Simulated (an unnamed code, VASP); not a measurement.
ZrO2: VASP and the unnamed code over several settings

```
Zr O
1.0
     5.26000    0.00000    0.00000
     0.00000    5.06800    0.00000
     0.00000    0.00000    5.07700
Zr O
4 8
Direct
  0.53000 0.73300 0.25000
  0.47000 0.26700 0.75000
  0.03000 0.26700 0.25000
  0.97000 0.73300 0.75000
  0.72900 0.46300 0.50000
  0.27100 0.53700 0.00000
  0.22900 0.53700 0.50000
  0.77100 0.46300 0.00000
  0.86100 0.93200 0.39400
  0.13900 0.06800 0.89400
  0.36100 0.06800 0.39400
  0.63900 0.93200 0.89400
```

Measurements of this composition are mostly on another form, of space group No. 14.

Single points on this cell with VASP 6.6.1 and the unnamed code. Each row is one pair of runs. Alike in all rows: spin: off; smearing: fermi-dirac, width 0.05 eV; VASP's potentials, cutoff: VASP PAW PBE potentials, release 64 (Zr_sv, O), 520 eV; the unnamed code's potentials, cutoff: unnamed-code PAW, 420 eV.

```csv
level,k mesh,"gap on the k mesh at the Fermi level (eV), VASP","gap on the k mesh at the Fermi level (eV), the unnamed code","least direct gap on the mesh (eV), VASP","least direct gap on the mesh (eV), the unnamed code","pressure (GPa), VASP","pressure (GPa), the unnamed code"
PBE,5 × 5 × 5,3.88,3.89,4.07,4.08,6.5,6.2
PBE,4 × 4 × 4,3.87,3.88,4.00,4.01,6.5,6.2
PBE+U (Zr d U = 2 eV),4 × 4 × 4,4.22,4.24,4.34,4.36,11.3,8.6
PBE+U (Zr d U = 3 eV),4 × 4 × 4,4.39,4.43,4.52,4.55,13.7,9.9
PBE+U (Zr d U = 4 eV),4 × 4 × 4,4.55,4.62,4.71,4.75,16.1,11.2
PBE+U (Zr d U = 5 eV),4 × 4 × 4,4.70,?,4.89,?,18.6,?
PBE+U (Zr d U = 6 eV),4 × 4 × 4,4.86,5.02,5.08,5.18,21.0,14.1
PBE+U (Zr d U = 8 eV),4 × 4 × 4,5.18,5.45,5.47,5.66,25.9,17.4
```

Q: Fill in what the unnamed code gave in row 6.

A: gap on the k mesh at the Fermi level (eV): 4.81; least direct gap on the mesh (eV): 4.96; pressure (GPa): 12.6.

Caveats: an odd mesh through Γ misses points on the zone boundary, where band edges often lie (VASP); odd divisions of the mesh miss points on the zone boundary, where band edges often lie, so the gap on the mesh can be too wide (unnamed code); the pressure holds a Pulay correction of +0.7 GPa for the finite cutoff (unnamed code).

Wall times: PBE single point in the unnamed code (2 runs), 5.5 to 5.8 s each on 4 threads; PBE+U single point in the unnamed code (6 runs), 7.4 to 11 s each on 4 threads. They ran on Arm Neoverse V1 or Intel Xeon 6975P-C (Granite Rapids). The hosts were shared, and the unnamed code was a development build.
